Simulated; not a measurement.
## InHg: pressure and energy less free atoms against volume scale

All results are calculated. Periodic Kohn-Sham DFT of a crystal at fixed atoms, scaled to volume_scale times the given cell; pressure positive in compression, energy less spherical unpolarised free atoms, largest_vzz the field gradient of largest size among the nuclei.

The cell before it is scaled or strained (space group R-3m, No. 166):
```
InHg
1.0
      1.7860     1.0311     4.3893
     -1.7860     1.0311     4.3893
      0.0000    -2.0623     4.3893
In Hg
1 1
Direct
  0.50000 0.50000 0.50000
  0.00000 0.00000 0.00000
```

Settings of every row: method all-electron LAPW; functional PBE; relativity scalar; k mesh 11x11x11; filling fermi-dirac; smearing width 0.05 eV; basis error target 1 meV/atom; nucleus gaussian.

Atom start moment: 0 on all atoms.

Limits: no spin-orbit coupling on heavy atoms.

| row | volume scale | V (Å³/atom) | pressure (GPa) | energy less free atoms (eV/atom) |
| --- | --- | --- | --- | --- |
| 1 | 0.96 | 23.28 | 6.942 | -1.3023 |
| 2 | 0.98 | 23.765 | ? | ? |
| 3 | 1 | 24.251 | 4.589 | -1.3369 |
| 4 | 1.02 | 24.735 | 3.598 | -1.3493 |
| 5 | 1.04 | 25.22 | 2.707 | -1.3588 |

Question: what pressure and energy less free atoms should row 2 give?

Worked fit of pressure. Take u = (V_r/V)^(2/3) − 1 with V_r = 24.493 Å³ an atom, which is twice the finite (Eulerian) strain; such expansions in the strain, on which the Birch-Murnaghan equation of state is built, carry the rest volume and the bulk modulus. The shown rows have u = 0.03444, 0.00664, -0.00653, -0.01931. Least squares give pressure = 4.0795 + 75.384 × u + 224.43 × u² GPa; a straight line predicts inner rows, each left out in turn, worse (root mean square 0.099 against 0.0025 GPa). The rows lie off it by 0.000, -0.001, 0.001, -0.001. The withheld row has u = 0.02032, so the fit gives 4.0795 + 75.384 × (0.02032) + 224.43 × (0.02032)² = 5.704 GPa.

The calculation gave 5.691 GPa. The fit lies 0.013 GPa (0.31 % of the column's range) above it; its largest miss of a shown row is 0.001 GPa.

Worked fit of energy less free atoms. Take u = (V_r/V)^(2/3) − 1 with V_r = 24.493 Å³ an atom, which is twice the finite (Eulerian) strain; such expansions in the strain, on which the Birch-Murnaghan equation of state is built, carry the rest volume and the bulk modulus. The shown rows have u = 0.03444, 0.00664, -0.00653, -0.01931. Least squares give energy less free atoms = −1.34347 + 0.9383 × u + 7.469 × u² eV/atom; a straight line predicts inner rows, each left out in turn, worse (root mean square 0.0033 against 3.7e-05 eV/atom). All shown rows lie on it to the printed digit. The withheld row has u = 0.02032, so the fit gives −1.34347 + 0.9383 × (0.02032) + 7.469 × (0.02032)² = -1.3213 eV/atom.

The calculation gave -1.3214 eV/atom. The fit lies 0.0001 eV/atom (0.18 % of the column's range) above it, one unit of the last digit.

Time and hardware: 5 timed runs behind this (inputs of 2 atoms) took 49 to 68 s of wall time each (median 51 s), on one thread of Arm Neoverse V1. Launch command: `dft run input.yaml --threads 1 --pin off --max-ram 2048MiB --backend cpu --events-out ev --progress --plain --runs-dir out`. The hosts were shared with other jobs. The program was a development build.
